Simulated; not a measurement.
Space group P-6m2 (No. 187). a = 2.916 Å, b = 2.916 Å, c = 2.824 Å, α = 90.00°, β = 90.00°, γ = 120.00°
```tsv
atom	site	symmetry	x	y	z
Mo	1a	-6m2	0.0000	0.0000	0.0000
C	1d	-6m2	0.3333	0.6667	0.5000
```

Equation of state of this MoC structure (not necessarily the ground state), with shape and atoms relaxed at each volume where symmetry leaves them free. It has no gap at any of these volumes. These are results of DFT PBE, scalar-relativistic, plane waves, PAW, not measurements.

Settings: cutoff 420 eV, Γ-centred mesh 18×18×14 on the computed 2-atom cell, Gaussian smearing of 0.10 eV; no spin polarisation.

| V (Å³/atom) | E − E(largest V) (meV/atom) | P (GPa) |
| --- | --- | --- |
| 9.153 | 107.26 | 57.97 |
| 9.465 | 12.51 | 39.87 |
| 9.777 | -49.67 | 24.43 |
| 10.089 | -84.05 | 11.25 |
| 10.401 | -94.70 | 0.01 |
| 10.713 | -85.11 | -9.58 |
| 11.025 | -58.26 | -17.75 |
| 11.441 | 0.00 | -26.78 |

Fit a third-order Birch–Murnaghan equation to E(V).

V0 = 10.40 Å³/atom, B0 = 345 GPa, B0' = 4.3.

Wall-clock times with 2 atoms in the input, where recorded: PBE cell relaxation, 55 s; PBE fixed-volume relaxation (7 runs), 61 to 70 s each. They ran on one thread (processor not recorded). This isn't a like-for-like benchmark. The program was a development build.
